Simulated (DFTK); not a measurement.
# SiC (Moissanite 3C) (F-43m) in DFTK: notebook

Aim: see how the results for SiC (Moissanite 3C) move with the level of theory and the settings. Levels: LDA, PBE, PBEsol. Tasks: single point.

Everything below comes from runs of DFTK 0.8.2. Logs are shortened: lines on timing, memory, paths and dates and some standing lists are left out, and cuts for length are marked.

**Measured values to compare with.**

“Insight into the structural, elastic and electronic properties of a new orthorhombic 6O-SiC polytype”, 2020, pmc:7200658 quotes, for a bulk crystal of SiC: band gap 2.4 eV (indirect).

The runs below are set against these values where they give the same quantity.

### Step 1. The structure

It takes space group F-43m (No. 216, cubic). Conventional cell: a = 4.358 Å, b = 4.358 Å, c = 4.358 Å, α = 90.00°, β = 90.00°, γ = 90.00°. Si (site symmetry -43m) has 4 C at 1.89 Å as nearest neighbours. C (site symmetry -43m) is surrounded by 4 Si at 1.89 Å.

### Step 2. Single point, LDA

File run.jl:

```julia
using DFTK
using PseudoPotentialData
using Unitful, UnitfulAtomic
using LinearAlgebra, Printf
include("save.jl")
disable_threading()

# lattice vectors are the columns
lattice = austrip(1u"Å") * [           0.0          2.179          2.179;
                    2.179            0.0          2.179;
                    2.179          2.179            0.0]
symbols   = [:Si, :C]
positions = [[0.0, 0.0, 0.0],
             [0.75, 0.75, 0.75]]
pseudopotentials = Dict(:C => "C.upf", :Si => "Si.upf")
elements = Dict(s => ElementPsp(s, pseudopotentials; rcut=10.0) for s in unique(symbols))
atoms    = [elements[s] for s in symbols]

build_model(lattice, positions; symmetries=true) =
    model_DFT(lattice, atoms, positions;
              functionals=LDA(),
              temperature=austrip(0.05u"eV"),
              smearing=Smearing.FermiDirac(),
              symmetries)
Ecut  = 45.0  # hartree
kgrid = [10, 10, 10]
tol   = 1e-6
to_GPa = ustrip(uconvert(u"GPa", 1u"hartree/bohr^3"))

model = build_model(lattice, positions)
basis = PlaneWaveBasis(model; Ecut, kgrid)
display(basis)
scfres = self_consistent_field(basis;
                               tol,
                               nbandsalg=AdaptiveBands(model; n_bands_converge=9))
display(scfres.energies)
@printf "Fermi level: %.6f eV\n" ustrip(auconvert(u"eV", something(scfres.εF, NaN)))
forces = compute_forces_cart(scfres)
println("Forces (eV/Å)")
for (s, f) in zip(symbols, forces)
    @printf "%-3s %12.6f %12.6f %12.6f\n" s ustrip.(auconvert.(u"eV/Å", f))...
end
stress = compute_stresses_cart(scfres)
println("Stress (GPa)")
display(round.(stress * to_GPa; digits=4))
println("Levels at the first k-point (eV): ", round.(ustrip.(auconvert.(u"eV", scfres.eigenvalues[1][1:scfres.n_bands_converge])); digits=4))
save_scf!(scfres; forces, stress)
```

Potentials or basis: SG15 1.2 (PBE).

Launch:

```
$ julia --threads=1 run.jl  # save.jl only writes the numbers to a file and isn't shown; printed stress counts tension as positive; times include loading and compiling
```

What it wrote:

```text
PlaneWaveBasis discretization:

    Ecut                 : 45.0 Ha
    fft_size             : (40, 40, 40), 64000 total points
    kgrid                : MonkhorstPack([10, 10, 10])
    num.   red. kpoints  : 1000
    num. irred. kpoints  : 73

    Discretized Model(lda_x+lda_c_pw, 3D):
        lattice (in Bohr)    : [0         , 4.11771   , 4.11771   ]
                               [4.11771   , 0         , 4.11771   ]
                               [4.11771   , 4.11771   , 0         ]
        unit cell volume     : 139.64 Bohr³

        atoms                : CSi
        atom potentials      : ElementPsp(:Si, "Si.upf")
                               ElementPsp(:C, "C.upf")

        num. electrons       : 8
        spin polarization    : none
        temperature          : 0.0018375 Ha
        smearing             : DFTK.Smearing.FermiDirac()

        terms                : Kinetic()
                               AtomicLocal()
                               AtomicNonlocal()
                               Ewald(nothing)
                               PspCorrection()
                               Hartree()
                               Xc(lda_x, lda_c_pw)
                               Entropy()
n     Energy            log10(ΔE)   log10(Δρ)   Diag   Δtime
---   ---------------   ---------   ---------   ----   ------
  1   -9.562118568360                   -0.60    4.4    4.53s
  2   -9.638548556380       -1.12       -1.26    2.5    2.87s
  3   -9.641277879666       -2.56       -1.88    2.1    2.73s
  4   -9.641340983786       -4.20       -2.64    2.0    1.88s
  5   -9.641348251334       -5.14       -3.76    2.1    3.09s
  6   -9.641348333114       -7.09       -4.28    3.2    3.05s
  7   -9.641348333282       -9.77       -5.13    1.8    2.21s
  8   -9.641348333327      -10.35       -6.14    2.9    2.83s
Energy breakdown (in Ha):
    Kinetic             5.8512117
    AtomicLocal         -4.0479258
    AtomicNonlocal      1.0217519
    Ewald               -10.4656109
    PspCorrection       -0.1252469
    Hartree             1.1458847
    Xc                  -3.0214131
    Entropy             -0.0000000

    total               -9.641348333327
Fermi level: 10.484989 eV
Forces (eV/Å)
Si      0.000000    -0.000000     0.000000
C      -0.000000    -0.000000     0.000000
Stress (GPa)
3×3 StaticArraysCore.SMatrix{3, 3, Float64, 9} with indices SOneTo(3)×SOneTo(3):
 -2.7476   0.0      0.0
  0.0     -2.7476  -0.0
 -0.0     -0.0     -2.7476
Levels at the first k-point (eV): [-5.5514, 9.8758, 9.8758, 9.8758, 16.0306, 17.1673, 17.1673, 17.1673, 24.2681]
```

Run time: 69 s. Hardware: 1 thread of AMD EPYC 9R45 (Zen 5), shared host; peak memory 1.7 GiB.

What came out:

| Item | Value |
| --- | --- |
| Free energy | -262.3545 eV |
| Pressure | 2.7 GPa |
| Band gap on the k mesh | 1.22 eV, indirect (least direct gap 4.40 eV) |

Levels at points of the mesh, in eV from the valence-band top:
```csv
k point,band 2,band 3,band 4,band 5,band 6,band 7
"(0.00, 0.00, 0.00)",0.00,0.00,0.00,6.15,7.29,7.29
"(-0.50, 0.00, 0.00)",-8.59,-1.04,-1.04,5.35,7.15,7.15
"(-0.50, -0.50, 0.00)",-7.82,-3.19,-3.19,1.22,4.17,13.95
```

Caveat: the potentials were made for another functional, which shifts forces and pressure.

### Step 3. Single point, PBE

Edit run.jl of step 2 so:

```diff
@@ -20,3 +20,3 @@
     model_DFT(lattice, atoms, positions;
-              functionals=LDA(),
+              functionals=PBE(),
               temperature=austrip(0.05u"eV"),
```

Potentials or basis: SG15 1.2 (PBE).

Launch:

```
$ julia --threads=1 run.jl  # save.jl only writes the numbers to a file and isn't shown; printed stress counts tension as positive; times include loading and compiling
```

What it wrote:

```text
PlaneWaveBasis discretization:

    Ecut                 : 45.0 Ha
    fft_size             : (40, 40, 40), 64000 total points
    kgrid                : MonkhorstPack([10, 10, 10])
    num.   red. kpoints  : 1000
    num. irred. kpoints  : 73

    Discretized Model(gga_x_pbe+gga_c_pbe, 3D):
        lattice (in Bohr)    : [0         , 4.11771   , 4.11771   ]
                               [4.11771   , 0         , 4.11771   ]
                               [4.11771   , 4.11771   , 0         ]
        unit cell volume     : 139.64 Bohr³

        atoms                : CSi
        atom potentials      : ElementPsp(:Si, "Si.upf")
                               ElementPsp(:C, "C.upf")

        num. electrons       : 8
        spin polarization    : none
        temperature          : 0.0018375 Ha
        smearing             : DFTK.Smearing.FermiDirac()

        terms                : Kinetic()
                               AtomicLocal()
                               AtomicNonlocal()
                               Ewald(nothing)
                               PspCorrection()
                               Hartree()
                               Xc(gga_x_pbe, gga_c_pbe)
                               Entropy()
n     Energy            log10(ΔE)   log10(Δρ)   Diag   Δtime
---   ---------------   ---------   ---------   ----   ------
  1   -9.574821795612                   -0.58    4.4    4.35s
  2   -9.654925718308       -1.10       -1.23    2.5    2.81s
  3   -9.657920881836       -2.52       -1.83    2.1    2.63s
  4   -9.657993235551       -4.14       -2.57    2.0    2.40s
  5   -9.658003322182       -5.00       -3.73    2.1    2.51s
  6   -9.658003406914       -7.07       -4.20    3.3    3.11s
  7   -9.658003407544       -9.20       -5.16    1.7    2.13s
  8   -9.658003407588      -10.35       -5.94    3.4    2.36s
  9   -9.658003407588      -12.19       -6.52    2.3    2.64s
Energy breakdown (in Ha):
    Kinetic             5.8895749
    AtomicLocal         -4.0922131
    AtomicNonlocal      1.0111438
    Ewald               -10.4656109
    PspCorrection       -0.1252469
    Hartree             1.1707040
    Xc                  -3.0463552
    Entropy             -0.0000000

    total               -9.658003407588
Fermi level: 10.568920 eV
Forces (eV/Å)
Si     -0.000000     0.000000     0.000000
C       0.000000    -0.000000    -0.000000
Stress (GPa)
3×3 StaticArraysCore.SMatrix{3, 3, Float64, 9} with indices SOneTo(3)×SOneTo(3):
 -3.4804   0.0      0.0
  0.0     -3.4804  -0.0
  0.0     -0.0     -3.4804
Levels at the first k-point (eV): [-5.4832, 9.8765, 9.8765, 9.8765, 16.1305, 17.2464, 17.2464, 17.2464, 24.3455]
```

Run time: 72 s. Hardware: 1 thread of AMD EPYC 9R45 (Zen 5), shared host; peak memory 1.7 GiB.

Results:

- Free energy: -262.8077 eV
- Pressure: 3.5 GPa
- Band gap on the k mesh: 1.38 eV, indirect (least direct gap 4.53 eV)

Levels at points of the mesh, in eV from the valence-band top:
```csv
k point,band 2,band 3,band 4,band 5,band 6,band 7
"(0.00, 0.00, 0.00)",0.00,0.00,0.00,6.25,7.37,7.37
"(-0.50, 0.00, 0.00)",-8.50,-1.03,-1.03,5.46,7.27,7.27
"(-0.50, -0.50, 0.00)",-7.76,-3.15,-3.15,1.38,4.34,14.03
```

### Step 4. Single point, PBEsol

Edit run.jl of step 3 so:

```diff
@@ -20,3 +20,3 @@
     model_DFT(lattice, atoms, positions;
-              functionals=PBE(),
+              functionals=PBEsol(),
               temperature=austrip(0.05u"eV"),
```

Launch:

```
$ julia --threads=1 run.jl  # save.jl only writes the numbers to a file and isn't shown; printed stress counts tension as positive; times include loading and compiling
```

Wall time 72 s (1 thread of AMD EPYC 9R45 (Zen 5), shared host); peak memory 1.7 GiB.

Results (log left out):

| Quantity | Value |
| --- | --- |
| Free energy | -262.2732 eV |
| Pressure | 2.7 GPa |
| Band gap on the k mesh | 1.23 eV, indirect (least direct gap 4.41 eV) |

Levels at points of the mesh, in eV from the valence-band top:
```tsv
k point	band 1	band 2	band 3	band 4	band 5	band 6	band 7	band 8	band 9
(0.00, 0.00, 0.00)	-15.42	0.00	0.00	0.00	6.16	7.30	7.30	7.30	14.40
(-0.50, 0.00, 0.00)	-11.82	-8.58	-1.04	-1.04	5.37	7.17	7.17	9.90	15.99
(-0.50, -0.50, 0.00)	-10.36	-7.81	-3.18	-3.18	1.23	4.20	13.96	13.96	14.66
```

Caveat: the potentials were made for another functional, which shifts forces and pressure.

### Step 5. The reference run

An earlier run on the cell as given: functional PBEsol; potentials or basis dojo.nc.sr.pbesol.v0_4_1.standard.upf (PBEsol); cutoff 1116 eV; k mesh 10 × 10 × 10; occupations fermi-dirac, width 0.05 eV; no spin polarisation.

* Pressure: -0.1 GPa
* Band gap on the k mesh: 1.24 eV, indirect (least direct gap 4.46 eV)

### Step 6. The runs side by side

```csv
level,potentials or basis,cutoff (eV),gap on the mesh (eV),pressure (GPa)
LDA,SG15 1.2 (PBE),1225,1.22,2.7
PBE,SG15 1.2 (PBE),1225,1.38,3.5
PBEsol,SG15 1.2 (PBE),1225,1.23,2.7
PBEsol,dojo.nc.sr.pbesol.v0_4_1.standard.upf (PBEsol),1116,1.24,-0.1
```

Alike in all rows: task single point; no spin polarisation; cell as given; k mesh 10 × 10 × 10; smearing fermi-dirac 0.05 eV.

Caveats: the potentials were made for another functional, which shifts forces and pressure (some runs).

Total energies depend on the potentials used, so only differences within one code and one set of settings carry meaning.

### Step 7. Against experiment

Step 2. Against the measured gap of SiC, 2.4 eV (indirect; quoted in “Insight into the structural, elastic and electronic properties of a new orthorhombic 6O-SiC polytype”, 2020, pmc:7200658), the calculated 1.22 eV is off by -1.18 eV. The value is that of LDA on a finite k mesh, which can miss the band edges, without temperature or zero-point motion. Semilocal functionals fall short of measured gaps as a rule.

Step 3. Measured gap of SiC: 2.4 eV (indirect; quoted in “Insight into the structural, elastic and electronic properties of a new orthorhombic 6O-SiC polytype”, 2020, pmc:7200658). This calculation gives 1.38 eV (-1.02 eV). The value is that of PBE on a finite k mesh, which can miss the band edges, without temperature or zero-point motion. Semilocal functionals fall short of measured gaps as a rule.

Step 4. Against the measured gap of SiC, 2.4 eV (indirect; quoted in “Insight into the structural, elastic and electronic properties of a new orthorhombic 6O-SiC polytype”, 2020, pmc:7200658), the calculated 1.23 eV is off by -1.17 eV. The value is that of PBEsol on a finite k mesh, which can miss the band edges, without temperature or zero-point motion. Semilocal functionals fall short of measured gaps as a rule.
